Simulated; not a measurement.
CsPbCl3:

```xyz
5
Lattice="5.6050 0.0000 0.0000 0.0000 5.6050 0.0000 0.0000 0.0000 5.6050" Properties=species:S:1:pos:R:3 pbc="T T T"
Pb    2.8025    2.8025    2.8025
Cs    0.0000    0.0000    0.0000
Cl    2.8025    0.0000    2.8025
Cl    0.0000    2.8025    2.8025
Cl    2.8025    2.8025    0.0000
```

Base run:

| Quantity | Value |
| --- | --- |
| Program | unnamed code |
| Functional | LDA |
| Potentials or basis | all-electron LAPW, scalar-relativistic |
| Cutoff | 193 eV (chosen from the basis error) |
| Basis error allowed | 0.002 eV/atom |
| k mesh | 5 × 5 × 5 |
| Occupations | fermi-dirac, width 0.05 eV |
| Spin | no spin polarisation |

Its results: pressure -1.2 GPa.

After a change of settings the same cell gave: pressure 0.1 GPa. Which change was it?
A. functional from LDA to PBE
B. functional from LDA to PBEsol
C. functional from LDA to r2SCAN

B.

PBEsol binds less tightly than LDA, so the same cell stands under more pressure.

Wall times with 5 atoms in the input: LDA band structure, 8 s; PBEsol band structure, 8.2 s; PBE band structure, 8.6 s; r2SCAN band structure, 11 s. They ran on 4 threads of AMD EPYC 7R13 (Zen 3). Each time covers all that its run computed. The hosts were shared, and the program was a development build.
